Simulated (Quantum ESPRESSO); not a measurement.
Crystal: TlCl.

```
Tl Cl
1.0
     3.83400    0.00000    0.00000
     0.00000    3.83400    0.00000
     0.00000    0.00000    3.83400
Tl Cl
1 1
Cartesian
  0.0000 0.0000 0.0000
  1.9170 1.9170 1.9170
```

Base run:

* Program: Quantum ESPRESSO 7.5
* Functional: LDA
* Potentials or basis: PseudoDojo 0.4.1 SR LDA standard
* Cutoff: 844 eV
* Density cutoff: 3374 eV
* k mesh: 7 × 7 × 7
* Occupations: fermi-dirac, width 0.05 eV
* Spin: no spin polarisation

Its results: pressure -3.2 GPa.

Problem. The run is repeated on the same cell with these changes: functional from LDA to PBEsol; potentials or basis from PseudoDojo 0.4.1 SR LDA standard to PseudoDojo 0.4.1 SR PBEsol standard. What comes out?

Solution. Pressure -1.4 GPa.

Wall times with 2 atoms in the input: LDA band structure, 34 s; PBEsol band structure, 36 s. They ran on one thread of Arm Neoverse V2. Each time covers all that its run computed. The hosts were shared with other jobs, which can slow a run.
